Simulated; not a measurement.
All numbers below come from DFT PBE, scalar-relativistic, plane waves, PAW. Settings: cutoff 420 eV, Γ-centred meshes spaced at most about 0.3 Å⁻¹, and about 0.25 Å⁻¹ or finer for metals (2π included), Gaussian smearing. Spin is collinear in cells that carry moments; the others ran without spin or lost their moments.

Each guess is relaxed in cell and atoms at zero pressure, on a coarse mesh first where it starts far from rest and then on a converged one. The steps can't lower the symmetry of the start, but it can rise. Energies are static (0 K, no zero-point motion).

This guess for Cr₂B₃ (collinear spin from parallel moments) isn't its lowest structure:

```cif
data_structure
_symmetry_space_group_name_H-M 'P4mm'
_symmetry_Int_Tables_number 99
_cell_length_a 3.0404
_cell_length_b 3.0404
_cell_length_c 5.9595
_cell_angle_alpha 90.000
_cell_angle_beta 90.000
_cell_angle_gamma 90.000
_cell_volume 55.09
loop_
_atom_site_label
_atom_site_type_symbol
_atom_site_symmetry_multiplicity
_atom_site_Wyckoff_symbol
_atom_site_fract_x
_atom_site_fract_y
_atom_site_fract_z
_atom_site_occupancy
Cr1 Cr 1 a 0.00000 0.00000 0.75052 1
Cr2 Cr 1 a 0.00000 0.00000 0.31204 1
B1 B 1 b 0.50000 0.50000 0.12653 1
B2 B 2 c 0.50000 0.00000 0.85262 1
```

Q: Where does the relaxation end?

A: P4mm at 11.0 Å³/atom → P4mm at 8.9 Å³/atom. Conventional cell: a = 2.808 Å, c = 5.664 Å. Cr on its first site has 1 Cr at 2.08 Å and 4 B at 2.18 Å; around B on a site of symmetry 4mm lie 4 B at 1.80 Å and 4 Cr at 2.14 Å; around B on a site of symmetry 2mm lie 2 B at 1.80 Å, 4 B at 1.99 Å, 2 Cr at 2.18 Å and 2 Cr at 2.38 Å; Cr on its second site has 1 Cr at 2.08 Å, 4 B at 2.14 Å and 4 B at 2.38 Å.

```xyz
5
Lattice="2.8083 0.0000 0.0000 0.0000 2.8083 0.0000 0.0000 0.0000 5.6644" Properties=species:S:1:pos:R:3 pbc="T T T"
Cr    0.0000    0.0000    3.6037
B     1.4041    1.4041    0.7286
B     1.4041    0.0000    5.2681
B     0.0000    1.4041    5.2681
Cr    0.0000    0.0000    1.5261
```

Q: How far does this end lie above the lowest form of Cr₂B₃ relaxed in the same way, and what is that form?

A: It lies 0.78 eV/atom above the lowest of the 7 forms computed, a structure that the Crystallography Open Database (COD) lists. Space group Cmcm (No. 63), orthorhombic, a = 2.934 Å, b = 18.147 Å, c = 2.945 Å. Around Cr on its first site lie 12 B at 2.25–2.35 Å; Cr on its second site has 7 B at 2.11–2.26 Å; B on its first site is surrounded by 3 B at 1.70–1.73 Å and 6 Cr at 2.25–2.27 Å; B on its second site has 3 B at 1.73–1.77 Å, 2 Cr at 2.11 Å and 4 Cr at 2.25 Å; 1 more site not described. That form has 7.8 Å³/atom and no gap on its mesh, nor has the guess's end. Counting B atoms around Cr (those within 1.25 times the shortest such distance or 1.15 times the sum of covalent radii, 1.27 where that leaves under three; a plus sign parts nearer from farther groups; a slash parts the counts of unlike sites), the guess's end has Cr 4/4+4 and the lowest form has Cr 7/12. The guess's end holds B–B nets (shortest 1.80 Å); the lowest form holds B–B chains (shortest 1.70 Å).

A magnetic state wasn't ruled out in cells without spin, among them Cmcm. Another magnetic order may lie lower. Some candidate types were left out of the draw beforehand, so a known form may be missing.
